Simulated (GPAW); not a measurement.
CdTe, 4 atoms in the cell. The structure is hexagonal, space group P6_3mc (No. 186). The conventional cell has a = 4.633 Å, b = 4.633 Å, c = 7.602 Å, α = 90.00°, β = 90.00°, γ = 120.00°. Around Te (site symmetry 3m) lie 4 Cd at 2.84 to 2.85 Å. Cd (site symmetry 3m) has 4 Te at 2.84 to 2.85 Å as nearest neighbours. Measurements of this composition are mostly on another form, of space group No. 216.

```yaml
Program: GPAW 26.7.0
Task: single point
Functional: PBEsol
Potentials_or_basis: PAW data sets generated in the run's folder for this functional
Cutoff: 450 eV
Basis: pw
k_mesh: 6 × 6 × 3
Occupations: fermi-dirac, width 0.05 eV
Spin: no spin polarisation
Maxiter: 120
Convergence: default
```

Potentials or basis: PAW data sets generated in the run's folder for this functional, pw.

Run with:

```sh
$ gpaw-setup -f PBEsol Cd Te
$ OMP_NUM_THREADS=1 python run.py
```

Hardware: 1 thread of Intel(R) Xeon(R) Platinum 8488C (Sapphire Rapids), on a shared host.

Question: Estimate the wall time of this run.

Answer: Run time: 23 s on 1 thread of Intel(R) Xeon(R) Platinum 8488C (Sapphire Rapids) (shared host), peak memory 0.2 GiB. Counts: scf iterations 9, plane waves 3075, bands 31, k points 17.
